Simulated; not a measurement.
Convergence test, HF

Theory: DFT PBE, scalar-relativistic, plane waves, PAW.

```
H F
1.0
     1.65514   -2.21381    0.00714
     1.69191    2.24130   -0.02371
    -0.02572   -0.03580    5.09167
H F
2 2
Direct
  0.53138 0.37496 0.40857
  0.44506 0.53124 0.94778
  0.65487 0.17979 0.40056
  0.19822 0.69322 0.90747
```

- Γ-centred k-mesh: 8×8×6
- occupation rule: Gaussian smearing, 0.02 eV
- spin treatment: unpolarised
- valence charge of the PAW sets: H 1, F 7

The atoms stay fixed while the plane-wave cutoff is varied. ΔE is the energy extrapolated to zero smearing, less that of the reference run (600 eV). The cell was strained and its atoms displaced at random, so that forces don't vanish. Pressure is positive in compression and holds a correction for the finite cutoff (Pulay stress).

Q: Tried: 200, 250, 300, 350, 420, 600 eV. From which plane-wave cutoff on does the energy per atom stay within 100, 10 and 1 meV of the reference?

A: 350 for 100 meV, 420 for 10 meV, none but the reference for 1 meV. The reference itself isn't shown to be converged. At 420 eV, where the energy is within 10 meV, force components still miss by up to 0.138 eV/Å, where the largest force is 26.517 eV/Å.

| cutoff (eV) | ΔE (meV/atom) | P (GPa) | largest change of a force component (eV/Å) | gap on mesh (eV) | plane waves at Γ |
| --- | --- | --- | --- | --- | --- |
| 200 | 5390 | 29.10 | 2.978 | 6.973 | 239 |
| 250 | 1456 | 27.47 | 0.670 | 7.399 | 349 |
| 300 | 342 | 27.84 | 0.151 | 7.373 | 445 |
| 350 | 69.4 | 28.21 | 0.167 | 7.362 | 569 |
| 420 | 9.25 | 28.27 | 0.138 | 7.369 | 761 |
| 600 | 0.00 | 28.10 | 0.000 | 7.370 | 1271 |

Run times: 6 timed runs behind this (PBE single point; inputs of 4 atoms) needed 2.1 to 7.2 s of wall time each (median 3 s), on 2 threads (processor not recorded). The program was a development build.
